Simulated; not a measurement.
Li2Se: the effect of functional

Li2Se:

```xyz
3
Lattice="0.0000 3.0224 3.0224 3.0224 0.0000 3.0224 3.0224 3.0224 0.0000" Properties=species:S:1:pos:R:3 pbc="T T T"
Se    0.0000    0.0000    0.0000
Li    4.5336    4.5336    4.5336
Li    1.5112    1.5112    1.5112
```

The cell isn't the ideal one: volume scaled by 1.02.

Alike in all runs:

* Program: an electronic-structure code
* Task: single point
* Potentials or basis: all-electron LAPW, scalar-relativistic
* Cutoff: 148 eV (chosen from the basis error)
* Basis error allowed: 0.002 eV/atom
* k mesh: 8 × 8 × 8
* Occupations: fermi-dirac, width 0.05 eV
* Spin: no spin polarisation

| functional | gap on the mesh (eV) | pressure (GPa) |
| --- | --- | --- |
| LDA | 2.83 | -3.1 |
| PBEsol | ? | ? |
| r2SCAN | 3.50 | -1.0 |

Q: What does the run with functional PBEsol give?

A: gap on the mesh 2.86 eV; pressure -1.6 GPa.

A k mesh can miss the band edges.

Timing: 3 timed runs behind this (inputs of 3 atoms) took 1.9 to 2.7 s of wall time each, on 2 threads of Arm Neoverse V1 or Arm Neoverse V2. The hosts were shared with other jobs. The program was a development build.
